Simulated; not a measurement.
Runs of the program on Cu2O (Cuprite). It takes space group Pn-3m (No. 224, cubic). The conventional cell has a = 4.260 Å, b = 4.260 Å, c = 4.260 Å, α = 90.00°, β = 90.00°, γ = 90.00°. Cu (site symmetry -3m) is surrounded by 2 O at 1.84 Å. O (site symmetry -43m) is surrounded by 4 Cu at 1.84 Å.

```csv
task,level,cell,cutoff (eV),points for each segment of the path,gap on the mesh (eV),pressure (GPa),relaxed volume (Å³/atom)
relaxation of cell and atoms,PBEsol,relaxed,420,-,(c),0.0,(a)
band structure,r2SCAN,as given,500,14,0.77,-1.2,-
relaxation of cell and atoms,LDA,relaxed,420,-,(b),0.0,12.06
band structure,PBEsol,as given,420,14,0.50,-3.2,-
```

Alike in all rows: potentials or basis built-in PAW; no spin polarisation; k mesh 6 × 6 × 6; smearing fermi-dirac 0.05 eV.

**Question.** Estimate the missing entries.

**Answer.** (a) 12.55; (b) 0.71; (c) 0.56.

Caveats: the PAW data sets come from PBE, with cores solved anew for the run's functional, which leaves a small shift of forces and pressure; the plane-wave basis is chosen anew once the cell has moved, so the energies of steps on either side of that aren't comparable (some runs).

A k mesh can miss the band edges.

Runs at the PBE level aren't shown here.

Wall times with 6 atoms in the input: PBEsol band structure, 15 s; r2SCAN band structure, 24 s; LDA cell relaxation, 33 s; PBEsol cell relaxation, 36 s. They ran on 2 threads of Intel Xeon at 2.5 GHz (Skylake/Cascade Lake). This isn't a like-for-like benchmark. The hosts were shared with other jobs. The program was a development build.
